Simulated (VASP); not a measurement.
Runs of VASP 6.6.1 on KCaF3. Symmetry: R3m, No. 160, trigonal system. The conventional cell has a = 6.338 Å, b = 6.338 Å, c = 7.763 Å, α = 90.00°, β = 90.00°, γ = 120.00°. K (site symmetry 3m) has 12 F at 3.12 to 3.22 Å as nearest neighbours. Ca (site symmetry 3m) has 6 F at 2.21 to 2.28 Å as nearest neighbours. F (site symmetry m) has 2 Ca at 2.21 to 2.28 Å as nearest neighbours. The cell comes from a database or a generator and needn't be the stable form of this composition.

```csv
cell,gap on the mesh (eV),pressure (GPa),largest force (eV/Å)
"all F atoms moved +0.062 Å, as atom 3 along Cartesian [1 1 1]",5.82,-5.0,(a)
"all F atoms moved -0.100 Å, as atom 3 along Cartesian [1 1 1]",5.79,-4.9,0.67
"all F atoms moved -0.050 Å, as atom 3 along Cartesian [1 1 1]",5.82,-5.1,(b)
"all F atoms moved +0.025 Å, as atom 3 along Cartesian [1 1 1]",5.79,-5.1,0.17
```

Alike in all rows: task single point; level LDA; potentials or basis VASP PAW LDA potentials, release 64 (K_sv, Ca_sv, F); no spin polarisation; k mesh 6 × 6 × 6; cutoff (eV) 520; smearing gaussian 0.05 eV.

Question: Fill in the values left out.

Answer: (a) 0.42; (b) 0.34.

A k mesh can miss the band edges.

Not every run made on this cell is shown here.

Run times: 4 timed runs behind this (LDA single point; inputs of 5 atoms) took 49 s to 2.6 min of wall time each, on one MPI rank of Intel Xeon Platinum 8259CL (Skylake/Cascade Lake). Launch command: `mpirun -np 1 vasp_std > vasp.out`. The hosts were shared with other jobs.
